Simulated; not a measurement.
# LaVO3: a series of runs

Runs on LaVO3, each read by itself: gap and moments.

Method: DFT PBE+U, scalar-relativistic, plane waves, PAW.

1 further run of the same task is left out (for a known fault of the program).

## 1. The starting structure

The structure is cubic, space group Pm-3m (No. 221). Conventional cell: a = 3.954 Å, b = 3.954 Å, c = 3.954 Å, α = 90.00°, β = 90.00°, γ = 90.00°. La (site symmetry m-3m) is surrounded by 12 O at 2.80 Å. V (site symmetry m-3m) has 6 O at 1.98 Å as nearest neighbours. Around O (site symmetry 4/mmm) lie 2 V at 1.98 Å and 4 La at 2.80 Å.

Coordinates:

```
La V O
1.0
     0.00000    3.95387    3.95387
     3.95387    0.00000    3.95387
     3.95387    3.95387    0.00000
La V O
2 2 6
Direct
  0.00000 0.00000 0.00000
  0.50000 0.50000 0.50000
  0.25000 0.25000 0.25000
  0.75000 0.75000 0.75000
  0.00000 0.00000 0.50000
  0.50000 0.00000 0.00000
  0.00000 0.50000 0.00000
  0.50000 0.50000 0.00000
  0.00000 0.50000 0.50000
  0.50000 0.00000 0.50000
```

## 2. Coarse mesh, to find the state of the open shells

input.yaml reads:

```yaml
crystal:
  lattice:
    - [0.0, 3.9538707965, 3.9538707965]
    - [3.9538707965, 0.0, 3.9538707965]
    - [3.9538707965, 3.9538707965, 0.0]
  atoms:
    - { symbol: La, position: [0.0, 0.0, 0.0] }
    - { symbol: V, position: [0.25, 0.25, 0.25], spin: 2.0 }
    - { symbol: O, position: [0.0, 0.0, 0.5] }
    - { symbol: O, position: [0.5, 0.0, 0.0] }
    - { symbol: O, position: [0.0, 0.5, 0.0] }
    - { symbol: La, position: [0.5, 0.5, 0.5] }
    - { symbol: V, position: [0.75, 0.75, 0.75], spin: 2.0 }
    - { symbol: O, position: [0.5, 0.5, 1.0] }
    - { symbol: O, position: [1.0, 0.5, 0.5] }
    - { symbol: O, position: [0.5, 1.0, 0.5] }
basis:
  ecutwfc: 420
  ecutrho_ratio: 4
kpoints:
  mp_grid: { grid: [3, 3, 3] }
hamiltonian:
  xc: pbe
  hubbard: { sites: [{ species: V, l: d, u_eff: 3.25 }] }
scf:
  occupations: { method: gaussian, width: 0.05 }
output:
  forces: true
  stress: true
  eigenvalues: true
  populations: true
  hubbard: { sites: [{ species: La, l: f }, { species: V, l: d }] }
magnetization:
  spin_polarized: true
```

The run is started by

```console
$ dft run input.yaml --threads 8 --pin off --max-ram 22528MiB --backend cpu --events-out ev --progress --plain --runs-dir out
```

The program printed (excerpt; [...] marks lines left out):

```text
Warning: RAYON_NUM_THREADS=8 ignored (pool sized by the plan → 8); use --threads N
La: projections on atomic orbitals take those of the free atom [Kr 4d10] 4f0 5s2 5p6 5d1 6s2, of charge +0.00 (hamiltonian.pseudopotentials.projection_atoms); the dataset's partial waves leave at most 1.9e-5 of an orbital's norm unspanned inside its sphere
V: projections on atomic orbitals take those of the free atom [Ne] 3s2 3p6 3d3 4s2, of charge +0.00 (hamiltonian.pseudopotentials.projection_atoms); the dataset's partial waves leave at most 5.8e-7 of an orbital's norm unspanned inside its sphere
O: projections on atomic orbitals take those of the free atom [He] 2s2 2p4, of charge +0.00 (hamiltonian.pseudopotentials.projection_atoms); the dataset's partial waves leave at most 1.9e-8 of an orbital's norm unspanned inside its sphere
[...]
Pseudopotentials: kind: paw
Pseudopotential: La, paw, valence charge 11, recommended cutoff 420 eV (normal), La.paw
Pseudopotential: V, paw, valence charge 13, recommended cutoff 420 eV (normal), V.paw
Pseudopotential: O, paw, valence charge 6, recommended cutoff 420 eV (normal), O.paw
Functional definition: PBE
[...]
Crystal: 10 atoms, lattice volume = 123.622 Å³
Basis set: ecut = 420 eV, 2421 PW (Γ), exchange–correlation on 80×80×80 points (8 copies of the dense FFT grid, shifted against one another)
Bands: 54, of which v1, the nominal top of the filled ones, is band 42 counted from 1 (41 counted from 0)
Symmetry: 96 space group operations
Space group: Pm-3m (ITA 221), of the structure as read, at distance tolerance 5.0e-5 Å
[...]
WARN: an SCF from antiferromagnetic starting moments (0.00, -2.00, 0.00, 0.00, 0.00, 0.00, 2.00, 0.00, 0.00, 0.00 Bohr magnetons, atom by atom) was not made, by what the run has read of turns of its moments that order reads lower: the deck asks for what bars it, or types moments that do [...]
--- Löwdin populations: 10 sites ---
  site symbol       q [e]    m [muB]
     0     La     10.0067     0.0827
     1      V     11.6702     1.8991
     2      O      6.7262    -0.0032
     3      O      6.7300     0.0111
     4      O      6.7262    -0.0032
     5     La     10.0067     0.0827
     6      V     11.6702     1.8991
     7      O      6.7262    -0.0032
     8      O      6.7300     0.0111
     9      O      6.7262    -0.0032
  spilling = 0.003349 (of n_electrons = 84.000000)
--- Occupation matrices: 4 shells (run DFT+U table (all-electron-ortho-atomic); ε = 2.00e-2, under-converged) ---
  La0 f_4F: site group Oh (m-3m)
  La0 f_4F up     Tr n = 0.1410  λ = 0.009 0.009 0.012 0.018 0.030 0.030 0.032  [7× z3 0.14 (T1u 0.43) T1u(0.43)]
  La0 f_4F dn     Tr n = 0.1138  λ = 0.008 0.008 0.009 0.010 0.026 0.026 0.027  [7× z3 0.14 (T1u 0.43) T1u(0.43)]
  V1 d_3D: site group Oh (m-3m)
  V1 d_3D up     Tr n = 2.5992  λ = 0.167 0.249 0.251 0.958 0.974  [yz 0.43 (T2g 1.00) T2g(1.00) | 2× x2-y2 0.50 (Eg 0.99) Eg(0.99) | 2× xz 0.35 (T2g 0.99) T2g(0.99)]
  V1 d_3D dn     Tr n = 0.7087  λ = 0.083 0.083 0.102 0.220 0.221  [3× yz 0.33 (T2g 1.00) T2g(1.00) | 2× x2-y2 0.50 (Eg 1.00) Eg(1.00)]
  La5 f_4F: site group Oh (m-3m)
  La5 f_4F up     Tr n = 0.1410  λ = 0.009 0.009 0.012 0.018 0.030 0.030 0.032  [7× z3 0.14 (T1u 0.43) T1u(0.43)]
  La5 f_4F dn     Tr n = 0.1138  λ = 0.008 0.008 0.009 0.010 0.026 0.026 0.027  [7× z3 0.14 (T1u 0.43) T1u(0.43)]
  V6 d_3D: site group Oh (m-3m)
  V6 d_3D up     Tr n = 2.5992  λ = 0.167 0.249 0.251 0.958 0.974  [yz 0.43 (T2g 1.00) T2g(1.00) | 2× x2-y2 0.50 (Eg 0.99) Eg(0.99) | 2× xz 0.35 (T2g 0.99) T2g(0.99)]
  V6 d_3D dn     Tr n = 0.7087  λ = 0.083 0.083 0.102 0.220 0.221  [3× yz 0.33 (T2g 1.00) T2g(1.00) | 2× x2-y2 0.50 (Eg 1.00) Eg(1.00)]
  Tr n, λ and their labels are of the run-group-symmetrised matrices; stabiliser: 8 of 192 elements of G0×{1,Θ} (closed), max defect 7.6e-3 at τ = 1.1e-2
```

Caution: the run may have ended on a state that is not the lowest.

Run time: 37 s. Hardware: 8 threads of Intel Xeon 6975P-C (Granite Rapids), shared host; peak memory 1.2 GiB.

## 3. Coarse mesh, to find the state of the open shells

Edit input.yaml of step 2 so:

```diff
@@ -12,3 +12,3 @@
     - { symbol: La, position: [0.5, 0.5, 0.5] }
-    - { symbol: V, position: [0.75, 0.75, 0.75], spin: 2.0 }
+    - { symbol: V, position: [0.75, 0.75, 0.75], spin: -2.0 }
     - { symbol: O, position: [0.5, 0.5, 1.0] }
```

The run is started by

```console
$ dft run input.yaml --threads 8 --pin off --max-ram 22528MiB --backend cpu --events-out ev --progress --plain --runs-dir out
```

The program printed (excerpt; [...] marks lines left out):

```text
Warning: RAYON_NUM_THREADS=8 ignored (pool sized by the plan → 8); use --threads N
La: projections on atomic orbitals take those of the free atom [Kr 4d10] 4f0 5s2 5p6 5d1 6s2, of charge +0.00 (hamiltonian.pseudopotentials.projection_atoms); the dataset's partial waves leave at most 1.9e-5 of an orbital's norm unspanned inside its sphere
V: projections on atomic orbitals take those of the free atom [Ne] 3s2 3p6 3d3 4s2, of charge +0.00 (hamiltonian.pseudopotentials.projection_atoms); the dataset's partial waves leave at most 5.8e-7 of an orbital's norm unspanned inside its sphere
O: projections on atomic orbitals take those of the free atom [He] 2s2 2p4, of charge +0.00 (hamiltonian.pseudopotentials.projection_atoms); the dataset's partial waves leave at most 1.9e-8 of an orbital's norm unspanned inside its sphere
[...]
Pseudopotentials: kind: paw
Pseudopotential: La, paw, valence charge 11, recommended cutoff 420 eV (normal), La.paw
Pseudopotential: V, paw, valence charge 13, recommended cutoff 420 eV (normal), V.paw
[...]
WARN: an SCF from ferromagnetic starting moments (0.00, -2.00, 0.00, 0.00, 0.00, 0.00, -2.00, 0.00, 0.00, 0.00 Bohr magnetons, atom by atom) was not made, by what the run has read of turns of its moments that order reads lower: the deck asks for what bars it, or types moments that do [...]
  V1 d_3D dn     Tr n = 0.7407  λ = 0.087 0.096 0.123 0.217 0.218  [yz 0.55 (T2g 1.00) T2g(1.00) | xz 0.50 (T2g 1.00) T2g(1.00) | yz 0.45 (T2g 1.00) T2g(1.00) | 2× z2 0.50 (Eg 1.00) Eg(1.00)]
  La5 f_4F: site group Oh (m-3m)
  La5 f_4F up     Tr n = 0.1277  λ = 0.008 0.009 0.010 0.015 0.028 0.028 0.030  [3× z3 0.33 (T1u 1.00) T1u(1.00) | xyz 1.00 (A2u 1.00) A2u(1.00) | 3× z(x2-y2) 0.33 (T2u 1.00) T2u(1.00)]
  La5 f_4F dn     Tr n = 0.1277  λ = 0.008 0.009 0.010 0.015 0.028 0.028 0.030  [3× z3 0.33 (T1u 1.00) T1u(1.00) | xyz 1.00 (A2u 1.00) A2u(1.00) | 3× z(x2-y2) 0.33 (T2u 1.00) T2u(1.00)]
  V6 d_3D: site group Oh (m-3m)
  V6 d_3D up     Tr n = 0.7407  λ = 0.087 0.096 0.123 0.217 0.218  [yz 0.55 (T2g 1.00) T2g(1.00) | xz 0.50 (T2g 1.00) T2g(1.00) | yz 0.45 (T2g 1.00) T2g(1.00) | 2× z2 0.50 (Eg 1.00) Eg(1.00)]
  V6 d_3D dn     Tr n = 2.5741  λ = 0.135 0.254 0.254 0.964 0.967  [yz 0.38 (T2g 1.00) T2g(1.00) | 2× x2-y2 0.50 (Eg 0.99) Eg(0.99) | yz 0.62 (T2g 0.99) T2g(0.99) | xz 0.50 (T2g 0.99) T2g(0.99)]
  Tr n, λ and their labels are of the run-group-symmetrised matrices; stabiliser: 8 of 192 elements of G0×{1,Θ} (closed), max defect 1.8e-5 at τ = 4.3e-4
```

Caution: the run may have ended on a state that is not the lowest.

It took 32 s on 8 threads of Intel Xeon 6975P-C (Granite Rapids), shared host; peak memory 1.3 GiB.

## 4. Coarse mesh, to find the state of the open shells

input.yaml reads:

```yaml
crystal:
  lattice:
    - [3.9538707965, 0.0, 0.0]
    - [0.0, 3.9538707965, 3.9538707965]
    - [0.0, -3.9538707965, 3.9538707965]
  atoms:
    - { symbol: La, position: [0.0, 0.0, 0.0] }
    - { symbol: V, position: [0.5, 0.5, 0.0], spin: 2.0 }
    - { symbol: O, position: [0.5, 0.25, -0.25] }
    - { symbol: O, position: [0.0, 0.5, 0.0] }
    - { symbol: O, position: [0.5, 0.25, 0.25] }
    - { symbol: La, position: [0.0, 0.5, 0.5] }
    - { symbol: V, position: [0.5, 1.0, 0.5], spin: 2.0 }
    - { symbol: O, position: [0.5, 0.75, 0.25] }
    - { symbol: O, position: [0.0, 1.0, 0.5] }
    - { symbol: O, position: [0.5, 0.75, 0.75] }
basis:
  ecutwfc: 420
  ecutrho_ratio: 4
kpoints:
  mp_grid: { grid: [4, 3, 3] }
hamiltonian:
  xc: pbe
  hubbard: { sites: [{ species: V, l: d, u_eff: 3.25 }] }
scf:
  occupations: { method: gaussian, width: 0.05 }
output:
  forces: true
  stress: true
  eigenvalues: true
  populations: true
  hubbard: { sites: [{ species: La, l: f }, { species: V, l: d }] }
magnetization:
  spin_polarized: true
```

The run is started by

```console
$ dft run input.yaml --threads 8 --pin off --max-ram 22528MiB --backend cpu --events-out ev --progress --plain --runs-dir out
```

The program printed (excerpt; [...] marks lines left out):

```text
Warning: RAYON_NUM_THREADS=8 ignored (pool sized by the plan → 8); use --threads N
La: projections on atomic orbitals take those of the free atom [Kr 4d10] 4f0 5s2 5p6 5d1 6s2, of charge +0.00 (hamiltonian.pseudopotentials.projection_atoms); the dataset's partial waves leave at most 1.9e-5 of an orbital's norm unspanned inside its sphere
V: projections on atomic orbitals take those of the free atom [Ne] 3s2 3p6 3d3 4s2, of charge +0.00 (hamiltonian.pseudopotentials.projection_atoms); the dataset's partial waves leave at most 5.8e-7 of an orbital's norm unspanned inside its sphere
O: projections on atomic orbitals take those of the free atom [He] 2s2 2p4, of charge +0.00 (hamiltonian.pseudopotentials.projection_atoms); the dataset's partial waves leave at most 1.9e-8 of an orbital's norm unspanned inside its sphere
[...]
Pseudopotentials: kind: paw
Pseudopotential: La, paw, valence charge 11, recommended cutoff 420 eV (normal), La.paw
Pseudopotential: V, paw, valence charge 13, recommended cutoff 420 eV (normal), V.paw
[...]
WARN: an SCF from antiferromagnetic starting moments (0.00, -2.00, 0.00, 0.00, 0.00, 0.00, 2.00, 0.00, 0.00, 0.00 Bohr magnetons, atom by atom) was not made, by what the run has read of turns of its moments that order reads lower: the deck asks for what bars it, or types moments that do [...]
  V1 d_3D dn     Tr n = 0.7090  λ = 0.083 0.083 0.102 0.220 0.221  [2× xz 0.35 (T2g 1.00) T2g(1.00)/Eg(0.71) | yz 0.41 (T2g 1.00) T2g(1.00)/Eg(0.59) | 2× x2-y2 0.50 (Eg 1.00) Eg(1.00)/A1g(0.50)]
  La5 f_4F: site group Oh (m-3m); on the run's cell D4h (4/mmm)
  La5 f_4F up     Tr n = 0.1409  λ = 0.009 0.010 0.012 0.018 0.029 0.030 0.033  [3× z3 0.33 (T1u 0.99) T1u(0.99)/Eu(0.66) | xyz 0.95 (A2u 0.95) A2u(0.95)/B1u(0.95) | 3× z(x2-y2) 0.33 (T2u 0.99) T2u(0.99)/Eu(0.66)]
  La5 f_4F dn     Tr n = 0.1137  λ = 0.008 0.009 0.009 0.010 0.026 0.026 0.026  [4× xyz 0.25 (T1u 0.75) T1u(0.75)/Eu(0.50) | 3× z(x2-y2) 0.33 (T2u 1.00) T2u(1.00)/Eu(0.67)]
  V6 d_3D: site group Oh (m-3m); on the run's cell D4h (4/mmm)
  V6 d_3D up     Tr n = 2.5966  λ = 0.163 0.248 0.251 0.961 0.974  [yz 0.44 (T2g 1.00) T2g(1.00)/Eg(0.56) | 2× x2-y2 0.50 (Eg 0.99) Eg(0.99)/A1g(0.50) | yz 0.56 (T2g 0.99) T2g(0.99)/B2g(0.56) | xz 0.49 (T2g 0.99) T2g(0.99)/Eg(0.99)]
  V6 d_3D dn     Tr n = 0.7090  λ = 0.083 0.083 0.102 0.220 0.221  [2× xz 0.35 (T2g 1.00) T2g(1.00)/Eg(0.71) | yz 0.41 (T2g 1.00) T2g(1.00)/Eg(0.59) | 2× x2-y2 0.50 (Eg 1.00) Eg(1.00)/A1g(0.50)]
  Tr n, λ and their labels are of the run-group-symmetrised matrices; stabiliser: 8 of 64 elements of G0×{1,Θ} (closed), max defect 1.1e-15 at τ = 1.0e-3
```

Caution: the run may have ended on a state that is not the lowest.

Wall time 40 s (8 threads of Intel Xeon 6975P-C (Granite Rapids), shared host); peak memory 1.2 GiB.

## 5. Coarse mesh, to find the state of the open shells

input.yaml reads:

```yaml
crystal:
  lattice:
    - [3.9538707965, 0.0, 0.0]
    - [0.0, 3.9538707965, 0.0]
    - [0.0, 0.0, 7.907741593]
  atoms:
    - { symbol: La, position: [0.0, 0.0, 0.0] }
    - { symbol: V, position: [0.5, 0.5, 0.25], spin: 2.0 }
    - { symbol: O, position: [0.5, 0.5, 0.0] }
    - { symbol: O, position: [0.0, 0.5, 0.25] }
    - { symbol: O, position: [0.5, 0.0, 0.25] }
    - { symbol: La, position: [0.0, 0.0, 0.5] }
    - { symbol: V, position: [0.5, 0.5, 0.75], spin: 2.0 }
    - { symbol: O, position: [0.5, 0.5, 0.5] }
    - { symbol: O, position: [0.0, 0.5, 0.75] }
    - { symbol: O, position: [0.5, 0.0, 0.75] }
basis:
  ecutwfc: 420
  ecutrho_ratio: 4
kpoints:
  mp_grid: { grid: [4, 4, 2] }
hamiltonian:
  xc: pbe
  hubbard: { sites: [{ species: V, l: d, u_eff: 3.25 }] }
scf:
  occupations: { method: gaussian, width: 0.05 }
output:
  forces: true
  stress: true
  eigenvalues: true
  populations: true
  hubbard: { sites: [{ species: La, l: f }, { species: V, l: d }] }
magnetization:
  spin_polarized: true
```

The run is started by

```console
$ dft run input.yaml --threads 8 --pin off --max-ram 22528MiB --backend cpu --events-out ev --progress --plain --runs-dir out
```

The program printed (excerpt; [...] marks lines left out):

```text
Warning: RAYON_NUM_THREADS=8 ignored (pool sized by the plan → 8); use --threads N
La: projections on atomic orbitals take those of the free atom [Kr 4d10] 4f0 5s2 5p6 5d1 6s2, of charge +0.00 (hamiltonian.pseudopotentials.projection_atoms); the dataset's partial waves leave at most 1.9e-5 of an orbital's norm unspanned inside its sphere
V: projections on atomic orbitals take those of the free atom [Ne] 3s2 3p6 3d3 4s2, of charge +0.00 (hamiltonian.pseudopotentials.projection_atoms); the dataset's partial waves leave at most 5.8e-7 of an orbital's norm unspanned inside its sphere
O: projections on atomic orbitals take those of the free atom [He] 2s2 2p4, of charge +0.00 (hamiltonian.pseudopotentials.projection_atoms); the dataset's partial waves leave at most 1.9e-8 of an orbital's norm unspanned inside its sphere
[...]
Pseudopotentials: kind: paw
Pseudopotential: La, paw, valence charge 11, recommended cutoff 420 eV (normal), La.paw
Pseudopotential: V, paw, valence charge 13, recommended cutoff 420 eV (normal), V.paw
[...]
WARN: an SCF from antiferromagnetic starting moments (0.00, -2.00, 0.00, 0.00, 0.00, 0.00, 2.00, 0.00, 0.00, 0.00 Bohr magnetons, atom by atom) was not made, by what the run has read of turns of its moments that order reads lower: the deck asks for what bars it, or types moments that do [...]
  V1 d_3D: site group Oh (m-3m); on the run's cell D4h (4/mmm)
  V1 d_3D up     Tr n = 2.5916  λ = 0.155 0.247 0.250 0.965 0.975  [xz 0.41 (T2g 1.00) T2g(1.00)/Eg(0.81) | 2× x2-y2 0.50 (Eg 0.99) Eg(0.99)/B1g(0.50) | 2× xy 0.40 (T2g 0.99) T2g(0.99)/Eg(0.59)]
  V1 d_3D dn     Tr n = 0.7091  λ = 0.083 0.084 0.102 0.220 0.221  [3× xz 0.33 (T2g 1.00) T2g(1.00)/Eg(0.67) | 2× x2-y2 0.50 (Eg 1.00) Eg(1.00)/B1g(0.50)]
  La5 f_4F: site group Oh (m-3m); on the run's cell D4h (4/mmm)
  La5 f_4F up     Tr n = 0.1405  λ = 0.010 0.010 0.012 0.018 0.029 0.030 0.031  [7× z3 0.14 (T1u 0.43) T1u(0.43)/Eu(0.57)]
  La5 f_4F dn     Tr n = 0.1137  λ = 0.008 0.009 0.009 0.010 0.026 0.026 0.026  [7× z3 0.14 (T1u 0.43) T1u(0.43)/Eu(0.57)]
  V6 d_3D: site group Oh (m-3m); on the run's cell D4h (4/mmm)
  V6 d_3D up     Tr n = 2.5916  λ = 0.155 0.247 0.250 0.965 0.975  [xz 0.41 (T2g 1.00) T2g(1.00)/Eg(0.81) | 2× x2-y2 0.50 (Eg 0.99) Eg(0.99)/B1g(0.50) | 2× xy 0.40 (T2g 0.99) T2g(0.99)/Eg(0.59)]
  V6 d_3D dn     Tr n = 0.7091  λ = 0.083 0.084 0.102 0.220 0.221  [3× xz 0.33 (T2g 1.00) T2g(1.00)/Eg(0.67) | 2× x2-y2 0.50 (Eg 1.00) Eg(1.00)/B1g(0.50)]
  Tr n, λ and their labels are of the run-group-symmetrised matrices; stabiliser: 4 of 64 elements of G0×{1,Θ} (closed), max defect 6.4e-16 at τ = 9.3e-3
```

Caution: the run may have ended on a state that is not the lowest.

Wall time 60 s (8 threads of Intel Xeon 6975P-C (Granite Rapids), shared host); peak memory 1.5 GiB.

## 6. Results

| step | level | volume (Å³/atom) | pressure (GPa) | gap on the mesh (eV) | largest spin moment (μB) | time |
| --- | --- | --- | --- | --- | --- | --- |
| 2 | PBE+U, scalar-relativistic | 12.362 | -0.5 | 0.92 | 1.47 | 37 s |
| 3 | PBE+U, scalar-relativistic | 12.362 | -1.0 | 1.34 | 1.44 | 32 s |
| 4 | PBE+U, scalar-relativistic | 12.362 | -0.4 | 0.92 | 1.47 | 40 s |
| 5 | PBE+U, scalar-relativistic | 12.362 | -0.2 | 0.73 | 1.47 | 60 s |

Each row holds for the state that its run reached, which need not be the ground state, so the rows aren't joined into a trend here.
